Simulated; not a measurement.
# CuPt at several levels of theory

One geometry, relaxed with PBE, and single points on it; plane waves with PAW potentials, scalar-relativistic unless the row names spin-orbit coupling. No spin polarisation. Meshes are on the primitive cell of 2 atoms. Gaps are the least over mesh and band path; pressure is positive in compression. Smearing is Gaussian, 0.10 eV.

```
CELL_PARAMETERS angstrom
1.37009 0.79102 4.31013
-1.37009 0.79102 4.31013
0.00000 -1.58204 4.31013
ATOMIC_POSITIONS crystal
Cu 0.00000 0.00000 0.00000
Pt 0.50000 0.50000 0.50000
```

| level | cutoff (eV) | k mesh | gap (eV) | pressure (GPa) | rough cost with bands (core-min) |
| --- | --- | --- | --- | --- | --- |
| PBE | 420 | 18×18×18 | 0 | 0.0 | 1.2 |

**Question.** What do r2SCAN, PBE with spin-orbit coupling, PBEsol give on the same cell?

**Answer.**
| level | cutoff (eV) | k mesh | gap (eV) | pressure (GPa) | rough cost with bands (core-min) |
| --- | --- | --- | --- | --- | --- |
| r2SCAN | 500 | 18×18×18 | 0 | -5.7 | 2.2 |
| PBE with spin-orbit coupling | 420 | 18×18×18 | 0 | -0.3 | 2.6 |
| PBEsol | 420 | 18×18×18 | 0 | -9.1 | 1.2 |

Spin-orbit coupling is left out except in a row that names it, which matters for the bands of heavy elements.

Hardware used for the timed runs behind this: one thread of Arm Neoverse V2. The hosts were shared, and the program was a development build.
